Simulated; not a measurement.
# PbIF: computed properties

Computed with DFT PBE+D3(BJ), scalar-relativistic, plane waves, PAW.

Cutoff 420 eV; k points 6×6×4 on the computed 6-atom cell (Γ-centred); Gaussian smearing, width 0.02 eV; no spin polarisation.

The structure is relaxed at this level of theory with its symmetry kept.

```
Pb I F
1.0
     4.21843    0.00000    0.00000
     0.00000    4.21843    0.00000
     0.00000    0.00000    8.91385
Pb I F
2 2 2
Cartesian
  2.1092 0.0000 1.4689
  0.0000 2.1092 7.4450
  2.1092 0.0000 5.8862
  0.0000 2.1092 3.0276
  0.0000 0.0000 0.0000
  2.1092 2.1092 0.0000
```

```
Space group                                                                                                                                 : P4/nmm (No. 129)
Volume per atom                                                                                                                             : 178.4 bohr³
Kohn–Sham band gap                                                                                                                          : 1.83 eV, direct at Z
Löwdin character of the top 1 eV of the valence band                                                                                        : I 5p 85 %
Löwdin character of the lowest 1 eV of the conduction band                                                                                  : Pb 6p 77 %, I 5p 8 %, unprojected 5 %
Electron masses at the edge by Cartesian direction of the standard setting (m_e; degenerate bands sorted by energy; no spin-orbit coupling) : x: 0.31; y: 0.31; z: 0.63
Hole masses at the edge by Cartesian direction of the standard setting (m_e; degenerate bands sorted by energy; no spin-orbit coupling)     : x: 0.79; y: 0.79; z: 0.78
Bulk modulus                                                                                                                                : 18.8 GPa
Its pressure derivative                                                                                                                     : 8.3
Electronic dielectric constant xx, yy, zz of the standard setting (independent particles)                                                   : 7.2, 7.2, 5.5
Bader charges (e)                                                                                                                           : Pb (2 in the cell) 1.30, I (2 in the cell) -0.52, F (2 in the cell) -0.78
```

Spin-orbit coupling is left out, which matters for the bands of heavy elements.

Run times: 11 of the runs behind this (inputs of 6 atoms) needed 17 s to 4.3 min of wall time each (median 71 s), on one thread of Arm Neoverse V2. Of these: PBE+D3(BJ) fixed-volume relaxation (7 runs), 58 to 91 s each; PBE+D3(BJ) cell relaxation, 76 s; PBE+D3(BJ) single point, 83 s. Launch command: `dft run input.yaml --threads 1 --pin off --max-ram 2560MiB --backend cpu --events-out ev --progress --plain --runs-dir out`. The times give a sense of scale, and aren't a controlled comparison. The hosts were shared with other jobs. The program was a development build.
